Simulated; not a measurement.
# AlP: a jump into a vacancy on the Al sites

This session takes AlP and sets out to estimate the barrier for vacancy migration on the Al sites.

Method: DFT PBEsol, scalar-relativistic, plane waves, PAW.

3 further runs of the same task are left out: 3 set aside as unsound or not needed.

## (1) Starting point

Symmetry: Cm, No. 8, monoclinic system. The conventional cell has a = 12.679 Å, b = 7.723 Å, c = 9.216 Å, α = 90.00°, β = 133.47°, γ = 90.00°. Around Al (site symmetry m) lie 4 P at 2.37 to 2.38 Å. Al (site symmetry 1) has 4 P at 2.37 to 2.38 Å as nearest neighbours. P (site symmetry m) is surrounded by 3 Al at 2.37 Å. P (site symmetry m) is surrounded by 4 Al at 2.37 to 2.38 Å. P (site symmetry 1) is surrounded by 4 Al at 2.37 to 2.38 Å. Only part of the 11 independent sites is listed.

The input asks for a charge of -3 e on the cell.

As a file:

```
CELL_PARAMETERS angstrom
-3.86169 0.00000 -6.33963
-3.86169 0.00000 6.33963
3.86169 6.68864 0.00000
ATOMIC_POSITIONS crystal
Al 0.16662 0.16671 0.33333
Al 0.66662 0.66671 0.83333
Al 0.16662 0.16671 0.83333
Al 0.08329 0.58338 0.16667
Al 0.58329 0.08338 0.16667
Al 0.08329 0.58338 0.66667
Al 0.58329 0.08338 0.66667
P 0.47921 0.85412 0.33333
P 0.97921 0.35412 0.33333
P 0.47921 0.85412 0.83333
P 0.97921 0.35412 0.83333
P 0.89588 0.77079 0.16667
P 0.39588 0.27079 0.16667
P 0.89588 0.77079 0.66667
P 0.39588 0.27079 0.66667
```

It goes back to an entry of the Materials Project, which need not be the stable form.

It is built from the cell relaxed beforehand with the same method (20.47 Å³/atom).

## (2) Setting up the jump

The supercell lacks one Al atom, at fractional position (0.667, 0.667, 0.333), and holds 15 atoms and a charge of -3 e on a uniform background. Atom 3 (Al), 3.86 Å away, is to jump into the empty site. The cell is fixed.

## (3) Relaxing around the vacancy

The input, input.yaml:

```yaml
crystal:
  lattice:
    - [-3.8616872884, 0.0, -6.3396303512]
    - [-3.8616872884, 0.0, 6.3396303512]
    - [3.8616872883, 6.6886385864, 0.0]
  atoms:
    - { symbol: Al, position: [0.1666232263, 0.1667101071, 0.3333333333] }
    - { symbol: Al, position: [0.6666232263, 0.6667101071, 0.8333333333] }
    - { symbol: Al, position: [0.1666232263, 0.1667101071, 0.8333333333] }
    - { symbol: Al, position: [0.0832898929, 0.5833767737, 0.1666666667] }
    - { symbol: Al, position: [0.5832898929, 0.0833767737, 0.1666666667] }
    - { symbol: Al, position: [0.0832898929, 0.5833767737, 0.6666666667] }
    - { symbol: Al, position: [0.5832898929, 0.0833767737, 0.6666666667] }
    - { symbol: P, position: [0.4792101071, 0.8541232263, 0.3333333333] }
    - { symbol: P, position: [0.9792101071, 0.3541232263, 0.3333333333] }
    - { symbol: P, position: [0.4792101071, 0.8541232263, 0.8333333333] }
    - { symbol: P, position: [0.9792101071, 0.3541232263, 0.8333333333] }
    - { symbol: P, position: [0.8958767737, 0.7707898929, 0.1666666667] }
    - { symbol: P, position: [0.3958767737, 0.2707898929, 0.1666666667] }
    - { symbol: P, position: [0.8958767737, 0.7707898929, 0.6666666667] }
    - { symbol: P, position: [0.3958767737, 0.2707898929, 0.6666666667] }
total_charge: -3
basis:
  ecutwfc: 420
kpoints:
  mp_grid: { grid: [4, 4, 4] }
hamiltonian:
  xc: pbesol
scf:
  occupations: { method: gaussian, width: 0.05 }
output:
  forces: true
  stress: true
  eigenvalues: true
  write_density: true
  write_potential: true
  elf: true
  volumetric_format: npy
relax:
  adjacent_minimum: "off"
  f_tol: 0.02
  max_steps: 50
```

The run is started by

```sh
$ dft run input.yaml --threads 4 --pin off --max-ram 9216MiB --backend cpu --events-out ev --progress --plain --runs-dir out
```

Output:

```text
Warning: output.stress: scf.convergence.dr2_threshold = 1e-7 eV (the SCF's general default) is looser than the 1.5e-9 eV advised for a printed stress (1e-10 eV for each atom of the cell: 15). What an SCF threshold leaves in a stress goes as its square root, and in the free energy as the threshold itself, and one threshold admits the most on a small cell: of the crystals measured, under no hybrid functional and no lock of the moments, on runs that ended without the residual-converged pass, on stresses that held no estimate of that error, the worst erred by over 100 MPa in a component at 1e-7 eV an atom and by under 5 at 1e-10. Every solve of this run answers to scf.convergence.dr2_threshold, and the tensor of one is reported: a single SCF on the reported geometry and on this run's grids (its basis.xc_grid and basis.ecutrho_ratio typed), with scf.convergence.dr2_threshold at 1.5e-9 eV or tighter, prints it and tightens no other solve. Else set scf.convergence.dr2_threshold to 1.5e-9 eV or tighter. The threshold is an SCF's pass mark: one that does not reach it within its budget of iterations ends unconverged, or closes short of it on a stop that the run arms, and scf.convergence.dr2_threshold's page says what that costs each kind of run
Warning: RAYON_NUM_THREADS=4 ignored (pool sized by the plan → 4); use --threads N
Engine: dft, x86_64-unknown-linux-gnu
Pseudopotentials: kind: paw
Pseudopotential: Al, paw, valence charge 3, recommended cutoff 420 eV (normal), Al.paw
Pseudopotential: P, paw, valence charge 5, recommended cutoff 420 eV (normal), P.paw
Functional definition: PBEsol
  exchange = pbesol_x
  correlation = pbesol_c
Crystal: 15 atoms, lattice volume = 327.498 Å³
Basis set: ecut = 420 eV, 6411 PW (Γ), exchange–correlation on 100×100×108 points (8 copies of the dense FFT grid, shifted against one another)
Bands: 47, of which v1, the nominal top of the filled ones, is band 32 counted from 1 (31 counted from 0)
Symmetry: 2 space group operations
Space group: Cm (ITA 8), of the structure as read, at distance tolerance 6.9e-5 Å
k-points: 24 of 64 (time reversal used)
Non-local potential: Al, projectors of the file, l = 0: 2, l = 1: 2, l = 2: 1
Non-local potential: P, projectors of the file, l = 0: 2, l = 1: 2, l = 2: 2
PAW form: soft (Blöchl's): semilocal exchange-correlation on the pseudo side does not see the compensation charge
PAW frozen core: Al, regenerated for the run's functional, and the local potential with it (the file was generated under x = pbe(κ = 0.804, μ = 0.2195149727645171), c = pbe(β = 0.06672455060314922))
PAW frozen core: P, regenerated for the run's functional, and the local potential with it (the file was generated under x = pbe(κ = 0.804, μ = 0.2195149727645171), c = pbe(β = 0.06672455060314922))
PAW one-centre angular grid: Al, 110 points (default); XC on 64 Gauss nodes
PAW one-centre angular grid: P, 110 points (default); XC on 64 Gauss nodes
Initial density: superposition of atomic densities (neutral atoms scaled as one to the charged cell's electrons: chi_scale 0, normalization atom), corrected by the library's trained network
Initial wavefunctions: pseudopotential atomic-orbital guess
Functional: x = pbesol(κ = 0.804, μ = 0.12345679012345678), c = pbesol(β = 0.046)
SCF iter   1: F=—  HF=-9582.940352 eV  |F-HF|=—  |Δ(HF+E_count)|=         —  Δρ=2.05e-2  dr2=4.24e0  ethr=1.77e-3  ⟨swp⟩=10.7  Hψ=7251  notcnv=0  defer=24
preconditioner: auto → Resta (q_TF=auto, 2.078 Å⁻¹)  ε∞=5.1  [insulator: Δε(μ)=1.280 eV  Ē_g=8.134 eV  σ=0.050 eV  W_gap=1.00  n_scr=46 (ndim 8)  ℏωp=16.4 eV  f_vac=0.000  D(μ)=0.00/eV (n_scr^D=0)  ε∞_Penn≈5.1]
SCF iter   2: F=—  HF=-9581.837753 eV  |F-HF|=—  |Δ(HF+E_count)|=    1.10e0  Δρ=9.43e-3  dr2=9.33e-1  ethr=1.77e-3  ⟨swp⟩=3.0  Hψ=2100  notcnv=0  defer=197
SCF iter   3: F=—  HF=-9581.501728 eV  |F-HF|=—  |Δ(HF+E_count)|=   3.36e-1  Δρ=2.23e-3  dr2=5.32e-2  ethr=1.46e-3  ⟨swp⟩=2.8  Hψ=1633  notcnv=0  defer=197
SCF iter   4: F=—  HF=-9581.486348 eV  |F-HF|=—  |Δ(HF+E_count)|=   1.54e-2  Δρ=6.41e-4  dr2=2.09e-3  ethr=8.31e-5  ⟨swp⟩=3.2  Hψ=2275  notcnv=0  defer=194
SCF iter   5: F=—  HF=-9581.486649 eV  |F-HF|=—  |Δ(HF+E_count)|=   3.01e-4  Δρ=1.73e-4  dr2=2.21e-4  ethr=3.26e-6  ⟨swp⟩=2.2  Hψ=1691  notcnv=0  defer=194
SCF iter   6: F=-9581.486652 eV  HF=-9581.486650 eV  |F-HF|=2.34e-6  |Δ(HF+E_count)|=   3.08e-7  Δρ=4.35e-5  dr2=8.51e-6  ethr=1.56e-8  ⟨swp⟩=24.3  Hψ=13769  notcnv=0
SCF 1 converged in 6 iterations: F = -9581.486652 eV  dr2 = 8.51e-6
  Residual-converged pass: ⟨swp⟩=1.0  Hψ=1225  notcnv=0  max |occ|·‖R‖ = 7.0e-9 eV (tolerance 1.0e-8 eV)  dr2=8.51e-6  dr2_onsite=1.83e-7  max |Δocc| = 2.8e-14
relax step   1: F+E_penalty+E_count = -9581.48665198 eV  Δ(F+E_penalty+E_count) = +0.000e0 eV  max|allowed force component| = 1.240e0 eV/Å  Δτ_max = 0.0000 Å  (6 SCF iters, dr2 threshold 1.00e-5 eV, accepted)
Initial density: handed on by an earlier stage of this run
Initial wavefunctions: those handed on with the density
iter 1 solved again at ethr=6.09e-4 eV; its pass at ethr=3.10e-3 eV (dr2=3.90e-1 eV) is discarded
SCF iter   1: F=—  HF=-9582.301296 eV  |F-HF|=—  |Δ(HF+E_count)|=         —  Δρ=7.10e-3  dr2=3.99e-1  ethr=6.09e-4  ⟨swp⟩=1.2  Hψ=5396  notcnv=0  defer=188
preconditioner: auto → Resta (q_TF=auto, 2.078 Å⁻¹)  ε∞=5.1  [insulator: Δε(μ)=0.625 eV  Ē_g=8.079 eV  σ=0.050 eV  W_gap=1.00  n_scr=46 (ndim 8)  ℏωp=16.4 eV  f_vac=0.000  D(μ)=0.00/eV (n_scr^D=0)  ε∞_Penn≈5.1]
SCF iter   2: F=—  HF=-9582.210607 eV  |F-HF|=—  |Δ(HF+E_count)|=   9.07e-2  Δρ=3.96e-3  dr2=1.12e-1  ethr=6.09e-4  ⟨swp⟩=2.9  Hψ=1383  notcnv=0  defer=188
SCF iter   3: F=—  HF=-9582.174176 eV  |F-HF|=—  |Δ(HF+E_count)|=   3.64e-2  Δρ=7.53e-4  dr2=6.08e-3  ethr=1.75e-4  ⟨swp⟩=4.0  Hψ=2010  notcnv=0  defer=194
SCF iter   4: F=—  HF=-9582.172394 eV  |F-HF|=—  |Δ(HF+E_count)|=   1.78e-3  Δρ=2.09e-4  dr2=2.71e-4  ethr=9.50e-6  ⟨swp⟩=2.6  Hψ=1911  notcnv=0  defer=190
SCF iter   5: F=-9582.172422 eV  HF=-9582.172426 eV  |F-HF|=3.47e-6  |Δ(HF+E_count)|=   3.15e-5  Δρ=6.72e-5  dr2=2.06e-5  ethr=1.50e-7  ⟨swp⟩=23.2  Hψ=13210  notcnv=0
SCF 2 converged in 5 iterations: F = -9582.172422 eV  dr2 = 2.06e-5
  Residual-converged pass: ⟨swp⟩=1.0  Hψ=1224  notcnv=0  max |occ|·‖R‖ = 7.0e-9 eV (tolerance 1.0e-8 eV)  dr2=2.06e-5  dr2_onsite=6.91e-7  max |Δocc| = 1.8e-47
relax step   2: F+E_penalty+E_count = -9582.17242209 eV  Δ(F+E_penalty+E_count) = -6.858e-1 eV  max|allowed force component| = 2.808e-1 eV/Å  Δτ_max = 0.1743 Å  (5 SCF iters, dr2 threshold 9.62e-5 eV, accepted)
SCF iter   1: F=—  HF=-9582.208376 eV  |F-HF|=—  |Δ(HF+E_count)|=         —  Δρ=1.92e-3  dr2=1.05e-2  ethr=4.18e-4  ⟨swp⟩=4.2  Hψ=2793  notcnv=0  defer=194
preconditioner: auto → Resta (q_TF=auto, 2.078 Å⁻¹)  ε∞=5.1  [insulator: Δε(μ)=1.006 eV  Ē_g=8.128 eV  σ=0.050 eV  W_gap=1.00  n_scr=46 (ndim 8)  ℏωp=16.4 eV  f_vac=0.000  D(μ)=0.00/eV (n_scr^D=0)  ε∞_Penn≈5.1]
SCF iter   2: F=—  HF=-9582.206321 eV  |F-HF|=—  |Δ(HF+E_count)|=   2.05e-3  Δρ=1.08e-3  dr2=3.44e-3  ethr=1.65e-5  ⟨swp⟩=2.0  Hψ=1761  notcnv=0  defer=194
SCF iter   3: F=—  HF=-9582.205690 eV  |F-HF|=—  |Δ(HF+E_count)|=   6.31e-4  Δρ=1.26e-4  dr2=8.34e-5  ethr=5.38e-6  ⟨swp⟩=2.1  Hψ=1577  notcnv=0  defer=194
SCF iter   4: F=—  HF=-9582.205680 eV  |F-HF|=—  |Δ(HF+E_count)|=   9.60e-6  Δρ=4.33e-5  dr2=1.35e-5  ethr=1.30e-7  ⟨swp⟩=2.0  Hψ=1699  notcnv=0  defer=194
SCF iter   5: F=-9582.205678 eV  HF=-9582.205678 eV  |F-HF|=2.33e-7  |Δ(HF+E_count)|=   2.56e-6  Δρ=1.11e-5  dr2=1.01e-6  ethr=7.70e-9  ⟨swp⟩=22.7  Hψ=12528  notcnv=0
SCF 3 converged in 5 iterations: F = -9582.205678 eV  dr2 = 1.01e-6
  Residual-converged pass: ⟨swp⟩=1.0  Hψ=1225  notcnv=0  max |occ|·‖R‖ = 7.1e-9 eV (tolerance 1.0e-8 eV)  dr2=1.01e-6  dr2_onsite=1.02e-8  max |Δocc| = 2.4e-65
relax step   3: F+E_penalty+E_count = -9582.20567762 eV  Δ(F+E_penalty+E_count) = -3.326e-2 eV  max|allowed force component| = 1.258e-1 eV/Å  Δτ_max = 0.0399 Å  (5 SCF iters, dr2 threshold 4.93e-6 eV, accepted)
[... 7 lines left out ...]
relax step   4: F+E_penalty+E_count = -9582.20951418 eV  Δ(F+E_penalty+E_count) = -3.837e-3 eV  max|allowed force component| = 6.012e-2 eV/Å  Δτ_max = 0.0214 Å  (5 SCF iters, dr2 threshold 9.89e-7 eV, accepted)
[... 6 lines left out ...]
relax step   5: F+E_penalty+E_count = -9582.21013656 eV  Δ(F+E_penalty+E_count) = -6.224e-4 eV  max|allowed force component| = 1.330e-2 eV/Å  Δτ_max = 0.0070 Å  (4 SCF iters, dr2 threshold 7.26e-7 eV, accepted)
iter 1 solved again at ethr=3.66e-10 eV; its pass at ethr=3.10e-3 eV (dr2=2.35e-7 eV) is discarded
SCF iter   1: F=—  HF=-9582.210136 eV  |F-HF|=—  |Δ(HF+E_count)|=         —  Δρ=6.12e-6  dr2=2.35e-7  ethr=3.66e-10  ⟨swp⟩=1.0  Hψ=2832  notcnv=0
preconditioner: auto → Resta (q_TF=auto, 2.078 Å⁻¹)  ε∞=5.1  [insulator: Δε(μ)=1.035 eV  Ē_g=8.127 eV  σ=0.050 eV  W_gap=1.00  n_scr=46 (ndim 8)  ℏωp=16.4 eV  f_vac=0.000  D(μ)=0.00/eV (n_scr^D=0)  ε∞_Penn≈5.1]
SCF iter   2: F=-9582.210137 eV  HF=-9582.210137 eV  |F-HF|=2.77e-8  |Δ(HF+E_count)|=   6.65e-7  Δρ=3.14e-6  dr2=6.58e-8  ethr=1.56e-10  ⟨swp⟩=8.0  Hψ=7304  notcnv=0
SCF 6 converged in 2 iterations: F = -9582.210137 eV  dr2 = 6.58e-8
relax step   6: F+E_penalty+E_count = -9582.21013662 eV  Δ(F+E_penalty+E_count) = -6.249e-8 eV  max|allowed force component| = 1.344e-2 eV/Å  Δτ_max = 0.0000 Å  (2 SCF iters, accepted)
SCF converged after 2 iterations
Free energy (F): -9582.210137 eV
Harris-Foulkes:  -9582.210137 eV  (|F-HF|=2.77e-8)
Internal energy: -9582.210137 eV  (E = F + TS)
E sigma→0 (E₀):  -9582.210137 eV
Fermi energy:    5.706967 eV
--- Per-component energies (eV) ---
  E_band       = 12.161102
  E_kinetic    = 748.695055
  E_local      = -686.443136  (includes V_loc(G=0)·N_el)
  E_nonlocal   = 354.616243
  E_hartree    = 201.289379
  E_xc         = -786.135851
  E_vxc        = -718.333897  (∫ρ·V_xc dr)
  E_paw        = -7619.079231  (= ΣΔE_a)
  E_vpaw       = -88.951888  (= ΣTr[D̂ρ^β])
  E_aug_tail   = 0.000005  (compensation charges beyond the density's cutoff)
  E_ewald      = -1795.655341
  E_core_change = 0.502742  (= ΣΔE_core)
  E_smearing   = -0.000000  (= −TS)
  E_closure    = -0.000000  (closes the sum)
  E_deformation_potential = -33.829728  (in the stress; not in F)
  Σ components = -9582.210137   (vs F -9582.210137, Δ=0.00e0)
--- Forces (eV/Å), atoms counted from 1 ---
  atom   1  Al     0.00000000    -0.00282544     0.00121376
  atom   2  Al     0.00102649     0.00371860     0.00157967
  atom   3  Al    -0.00102649     0.00371860     0.00157967
  atom   4  Al     0.00107582     0.00143980     0.00201971
  atom   5  Al    -0.00107582     0.00143980     0.00201971
  atom   6  Al     0.00000000    -0.00239913     0.00028904
  atom   7  Al    -0.00000000     0.00478005     0.00552828
  atom   8  P      0.00000000    -0.01343785     0.00360482
  atom   9  P      0.00000000    -0.00034541     0.00000848
  atom  10  P      0.00237576     0.00421559     0.01110071
  atom  11  P     -0.00237576     0.00421559     0.01110071
  atom  12  P      0.00014603    -0.00101441    -0.01089416
  atom  13  P     -0.00014603    -0.00101441    -0.01089416
  atom  14  P      0.00000000    -0.00252806    -0.00888250
  atom  15  P     -0.00000000     0.00009111    -0.00944464
  max |Σ_I F_I| component: 7.09e-5 eV/Å
--- Stress (GPa, compression-positive) ---
       -6.001723      -0.000000       0.000000
       -0.000000      -5.847062      -0.078211
        0.000000      -0.078211      -5.815677
  P = ⅓ Tr σ = -5.8882 GPa (-58.882 kbar)
--- Band table (eV; the first three rows and the last of 24) ---
  k-point 0: bands = ["-7.0253", "-5.4361", "-5.3474", "-5.3143", "-4.8714", "-4.7968", "-4.6639", "-4.4742", "-1.2131", "-1.1333", "-1.1016", "-0.9560", "-0.9269", "-0.2776", "0.8945", "1.4367", "2.3489", "2.4646", "2.7061", "2.7859", "2.7939", "2.9298", "2.9749", "3.2060", "3.3277", "3.6683", "3.6985", "4.0618", "4.0678", "4.8853", "5.1345", "5.1895", "6.2244", "6.3733", "6.5849", "6.7268", "7.0525", "7.0725", "7.3927", "7.5117", "7.8128", "7.8732", "7.8986", "8.1865", "8.7420", "8.9057", "9.0404"]
  k-point 1: bands = ["-6.8835", "-5.7814", "-5.3298", "-5.2991", "-4.9296", "-4.7530", "-4.6844", "-4.4780", "-1.0589", "-0.9663", "-0.8942", "-0.7473", "-0.7442", "0.2374", "0.7506", "1.5310", "2.0011", "2.0676", "2.2314", "2.4124", "2.5434", "2.9076", "3.0086", "3.0553", "3.2010", "3.2681", "3.6002", "3.7445", "4.0093", "4.3699", "4.8817", "5.1047", "6.4734", "6.8780", "7.1684", "7.3782", "7.5435", "7.5451", "8.0277", "8.0536", "8.2014", "8.3604", "8.4766", "8.5223", "8.8525", "9.0076", "9.3224"]
  k-point 2: bands = ["-6.6065", "-6.2295", "-5.3449", "-5.2144", "-4.9313", "-4.7324", "-4.7043", "-4.5891", "-0.8471", "-0.7282", "-0.6320", "-0.5274", "-0.5091", "0.8759", "1.1168", "1.2157", "1.4163", "1.4767", "1.8194", "1.8655", "2.4447", "2.6934", "2.7334", "2.9877", "3.1408", "3.3477", "3.4759", "3.6503", "3.9071", "4.0211", "4.7908", "5.0036", "6.8361", "7.2563", "7.3459", "7.5322", "7.9339", "7.9712", "8.2958", "8.6952", "8.9102", "9.0679", "9.1573", "9.2240", "9.4411", "9.4975", "9.6546"]
  k-point 23: bands = ["-6.1270", "-5.8986", "-5.8361", "-5.5594", "-5.4717", "-5.0167", "-4.4907", "-4.4475", "-0.5550", "-0.3680", "0.2750", "0.4659", "0.5263", "0.5984", "0.6728", "0.9510", "1.0190", "1.3187", "1.3981", "2.1940", "2.4728", "2.5091", "2.6387", "2.6664", "2.7835", "3.1333", "3.1701", "3.3648", "3.3882", "3.4570", "3.9458", "4.6840", "6.9183", "7.0977", "7.2070", "7.3473", "7.5395", "8.1818", "8.9555", "9.1781", "9.3239", "9.3509", "9.4695", "9.5819", "9.6169", "9.7892", "10.0568"]
--- Relaxed structure (6 steps of the walk, 6 accepted, 0 SCFs on fresh bases) ---
  F+E_penalty+E_count = -9582.21013662 eV   max|allowed force component| = 1.344e-2 eV/Å
  atoms:
    - { symbol: Al, position: [0.16560663783112, 0.14847337122136212, 0.3140800090524822] }
    - { symbol: Al, position: [0.6931741594632195, 0.675685349603464, 0.8427281765077375] }
    - { symbol: Al, position: [0.16704282690427324, 0.14955401704451782, 0.8427281765077373] }
    - { symbol: Al, position: [0.08523465440102529, 0.6029241513923866, 0.17177788505921135] }
    - { symbol: Al, position: [0.5688537336668247, 0.08654323065818598, 0.17177788505921138] }
    - { symbol: Al, position: [0.0812082848208811, 0.5863835177994141, 0.6675918026202953] }
    - { symbol: Al, position: [0.5752771134396133, 0.07942881819082165, 0.6547059316304351] }
    - { symbol: P, position: [0.48264090719533154, 0.8489694446415592, 0.3316103518368906] }
    - { symbol: P, position: [0.9795325233845411, 0.3501315053332584, 0.32966402871779954] }
    - { symbol: P, position: [0.48562024610516363, 0.8557186724940925, 0.8352741659769334] }
    - { symbol: P, position: [0.9795554934828405, 0.3496539198717694, 0.8352741659769333] }
    - { symbol: P, position: [0.8767238633835943, 0.7631572100236226, 0.17721489569334228] }
    - { symbol: P, position: [0.41405768566971973, 0.3004910323097479, 0.17721489569334226] }
    - { symbol: P, position: [0.8862157533148829, 0.7614201448618934, 0.6476358981767765] }
    - { symbol: P, position: [0.39263289068696905, 0.2747555075039042, 0.6673883981908734] }
```

Run time: 66 s. Hardware: 4 threads of Intel Xeon Platinum 8259CL at 2.50GHz (Skylake/Cascade Lake), shared host; peak memory 0.9 GiB.

The steps of the relaxation:

| step | E - E(step 1) (eV/cell) | largest force component (eV/Å) |
| --- | --- | --- |
| 1 | 0.0000 | 1.2405 |
| 2 | -0.6858 | 0.2808 |
| 3 | -0.7190 | 0.1258 |
| 4 | -0.7229 | 0.0601 |
| 5 | -0.7235 | 0.0133 |
| 6 | -0.7235 | 0.0134 |

Step 1 is the start.

Axes a, b and c in the maps are those of this run's conventional cell (a, b, c = 12.679, 7.723, 9.216 Å).

Density in a lattice plane of the grid's cell (edges 12.68 and 7.72 Å, at 0.172 of the third edge), which holds Al and P.

Ten even steps from ' ' (0.04 e/Å³) to '@' (0.75 e/Å³):
```
  ..::--::..  ..::----..    ..----..  ..::----..
  ..++@@##==--....::..    ..**%%%%##--....::..  
  ::##::==@@++..    ..    ::##::==@@++..    ..  
  ..**%%%%##--....::..    ..++@@##==--....::..  
    ..----..  ..::----..  ..::--::..  ..::----..
                ::====::..........      ::====::
    ..----..  ..::----..  ..::--::..  ..::----..
  ..**%%%%##--....::..    ..++@@##==--....::..  
  ::##::==@@++..    ..    ::##::==@@++..    ..  
  ..++@@##==--....::..    ..**%%%%##--....::..  
  ..::--::..  ..::----..    ..----..  ..::----..
..........      ::====::                ::====::
```
Columns run along the first of these edges and rows up along the second, over one cell in 24 and 12 even steps from the bottom left corner. Atoms in the plane (fractional): Al at (0.33, 0.76), Al at (0.83, 0.26), Al at (0.33, 0.24), Al at (0.83, 0.74), P at (0.15, 0.73), P at (0.65, 0.23), P at (0.15, 0.27), P at (0.65, 0.77).

ELF in the same plane.

Values, 8 rows by 12 columns:
```
0.11 0.77 0.75 0.49 0.69 0.66 0.08 0.88 0.86 0.55 0.69 0.63
0.07 0.70 0.09 0.91 0.17 0.21 0.07 0.70 0.09 0.91 0.15 0.21
0.08 0.88 0.86 0.55 0.69 0.63 0.11 0.77 0.75 0.49 0.69 0.66
0.30 0.07 0.10 0.04 0.63 0.70 0.46 0.30 0.33 0.08 0.61 0.72
0.08 0.88 0.86 0.55 0.69 0.63 0.11 0.77 0.75 0.49 0.69 0.66
0.07 0.70 0.09 0.91 0.15 0.21 0.07 0.70 0.09 0.91 0.17 0.21
0.11 0.77 0.75 0.49 0.69 0.66 0.08 0.88 0.86 0.55 0.69 0.63
0.46 0.30 0.33 0.08 0.61 0.72 0.30 0.07 0.10 0.04 0.63 0.70
```
Columns run along the first of these edges and rows up along the second, over one cell in 12 and 8 even steps from the bottom left corner. Atoms in the plane (fractional): Al at (0.33, 0.76), Al at (0.83, 0.26), Al at (0.33, 0.24), Al at (0.83, 0.74), P at (0.15, 0.73), P at (0.65, 0.23), P at (0.15, 0.27), P at (0.65, 0.77).

Both are smooth fields of the valence electrons: close to the nuclei they are not physical.

Maxima of ELF outside the ion cores: 0.94 beside P, off the lines to its neighbours, 0.9 Å from P; 0.93 on the P–Al line, 1.1 Å from P.

(Part 1 of 4 ends here.)
